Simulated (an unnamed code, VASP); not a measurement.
# HgSe in VASP and in the unnamed code

```xyz
2
Lattice="0.0000 2.8496 2.8496 2.8496 0.0000 2.8496 2.8496 2.8496 0.0000" Properties=species:S:1:pos:R:3 pbc="T T T"
Hg    0.0000    0.0000    0.0000
Se    2.8496    2.8496    2.8496
```

Alike in both runs: task single point; functional LDA; k mesh 12 × 12 × 12; occupations gaussian, width 0.1 eV; no spin polarisation.

|  | VASP | unnamed code |
| --- | --- | --- |
| version | VASP 6.6.1 | unnamed code |
| potentials or method | VASP PAW LDA potentials, release 64 (Hg, Se) | scalar-relativistic, plane waves, PAW |
| plane-wave cutoff (eV) | 520 | 420 |
| valence electrons in the cell | 18 | 36 |

```csv
,VASP,unnamed code,unnamed code less VASP
gap on the k mesh at the Fermi level (eV),none,none,-
pressure (GPa),-2.7,-3.3,-0.57
```

A gap of «none» marks a metal or a gap that the smearing closes. The two sets of potentials don't hold the same shells in valence.

Spin-orbit coupling is left out, which matters for the levels of Hg.

Cost of the runs:

|  | VASP | unnamed code |
| --- | --- | --- |
| wall time | not given | 9.9 s |
| run on | 1 core | 1 thread |
| processor | Intel Xeon 6975P-C (Granite Rapids) | not recorded |
| launch command | `mpirun -np 1 vasp_std > vasp.out` | `dft run input.yaml --threads 1 --pin off --max-ram 1331MiB --backend cpu --events-out ev --progress --plain --runs-dir out` |

Each time is that of a single run on a shared host, so it is rough. A run may also have computed things that aren't shown. The unnamed code was a development build. These times show the scale of the cost.
